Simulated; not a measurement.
How the vibrations of TiAl change with volume

Level of theory: DFT PBE, scalar-relativistic, plane waves, PAW. Settings: 420 eV plane-wave cutoff, Γ-centred 14×14×10 mesh, Fermi-Dirac smearing of 0.15 eV. No spin polarisation. Phonons by linear response, acoustic sum rule imposed.

Relaxed structure:
```
Ti Al
1.0
     2.82487    0.00000    0.00000
     0.00000    2.82487    0.00000
     0.00000    0.00000    4.07798
Ti Al
1 1
Direct
  0.00000 0.00000 0.00000
  0.50000 0.50000 0.50000
```

In a metal, frequencies depend on the k mesh and the smearing, soft modes most.

Cells at 0.98 and 1.02 times the equilibrium volume were relaxed in shape and atoms as far as symmetry leaves them free; γ = −d ln ν / d ln V, modes matched by rank.

Problem. Give the optical frequencies at Γ (cm⁻¹) at the three volumes and the mode Grüneisen parameters.

Solution.
| 0.98 V | V | 1.02 V | γ | degeneracy |
| --- | --- | --- | --- | --- |
| 268 | 260 | 252 | 1.50 | 2 |
| 314 | 302 | 291 | 1.92 | 1 |

Problem. What pressures hold the two strained cells, and what bulk modulus follows?

Solution. 2.36 GPa at 0.98 V and -2.14 GPa at 1.02 V, so B = −dP/d ln V ≈ 112 GPa.

Cost: 6 runs of about 4.1 core-minutes in all, on AMD EPYC 7R43 (Zen 3) (shared hosts).